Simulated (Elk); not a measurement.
## LuP: Fourier components of the all-electron density

```
CELL_PARAMETERS angstrom
0.00000 2.76186 2.76186
2.76186 0.00000 2.76186
2.76186 2.76186 0.00000
ATOMIC_POSITIONS crystal
Lu 0.00000 0.00000 0.00000
P 0.50000 0.50000 0.50000
```

Atom numbers follow the list: Lu1, P2.

Structure from Materials Project entry mp-10192 (possibly hypothetical), not relaxed further.

Spin–orbit coupling is left out, though it moves levels of the heavy atoms by tenths of an eV or more.

Theory: DFT, PBE, all-electron APW+lo, Dirac cores, scalar-relativistic bands in Elk 11.2.3 with local patches.

The runs use a Γ-centred 10×10×10 k mesh, Fermi–Dirac smearing of 0.0544 eV, R·Kmax = 8 on the mean sphere radius, lmax = 10, no spin polarisation; Elk's stock basis has no local orbital for empty d or f shells, so empty levels can lie too high; no run of a second program bears this one out, and levels, gaps and moments can depend on Elk's basis and start.

|F| is in electrons for the cell listed above (2 atoms), for atoms at rest (no thermal factor, no anomalous dispersion); h k l refer to that cell's reciprocal vectors, one member of each set of equal d and |F|.

| h k l | count | d (Å) | sin θ/λ (1/Å) | F modulus (e) |
| --- | --- | --- | --- | --- |
| 1 0 0 | 8 | 3.1891 | 0.157 | ? |
| 1 0 1 | 6 | 2.7619 | 0.181 | 72.21 |
| 1 0 -1 | 12 | 1.9529 | 0.256 | 65.30 |
| 2 1 2 | 24 | 1.6655 | 0.300 | 44.68 |
| 0 2 0 | 8 | 1.5946 | 0.314 | 60.57 |
| 2 0 2 | 6 | 1.3809 | 0.362 | ? |
| 1 3 1 | 24 | 1.2672 | 0.395 | 39.53 |
| 1 2 3 | 24 | 1.2351 | 0.405 | 53.99 |
| 3 3 2 | 24 | 1.1275 | 0.443 | 51.42 |
| 3 0 2 | 24 | 1.0630 | 0.470 | 35.91 |
| 3 0 0 | 8 | 1.0630 | 0.470 | 35.88 |
| 0 2 -2 | 12 | 0.9765 | 0.512 | 47.24 |
| 1 -2 2 | 48 | 0.9337 | 0.536 | 33.18 |
| 0 3 3 | 6 | 0.9206 | 0.543 | 45.53 |
| 1 4 1 | 24 | 0.9206 | 0.543 | 45.49 |
| 3 4 1 | 24 | 0.8734 | 0.572 | 43.93 |
| 3 -1 -1 | 24 | 0.8424 | 0.594 | 31.05 |
| 2 -2 -2 | 24 | 0.8327 | 0.600 | 42.47 |
| 4 4 4 | 8 | 0.7973 | 0.627 | 41.13 |
| 5 3 3 | 24 | 0.7735 | 0.646 | 29.31 |
| 4 0 3 | 24 | 0.7735 | 0.646 | 29.33 |
| 2 -1 -3 | 24 | 0.7660 | 0.653 | 39.90 |
| 5 4 3 | 48 | 0.7381 | 0.677 | 38.76 |
| 4 5 4 | 24 | 0.7191 | 0.695 | 27.84 |
| 3 -2 2 | 48 | 0.7191 | 0.695 | 27.85 |
| 0 4 4 | 6 | 0.6905 | 0.724 | 36.70 |
| 5 3 5 | 24 | 0.6748 | 0.741 | ? |
| 4 3 -1 | 24 | 0.6698 | 0.746 | 35.77 |
| 5 1 0 | 24 | 0.6698 | 0.746 | 35.76 |
| 0 3 -3 | 12 | 0.6510 | 0.768 | 34.88 |

(1) Fill in the row 2 0 2.

(2) Fill in the row 1 0 0.

(3) Fill in the row 5 3 5.

(4) What is F(000)?

Results:

(1) |F| = 57.08 e.

(2) |F| = 51.27 e.

(3) |F| = 26.58 e.

(4) The number of electrons in the cell, 86.

Cost: the Elk run behind this (2 atoms in its input) took 93 s of wall time on one thread (processor not recorded). Command: `OMP_NUM_THREADS=1 elk`.
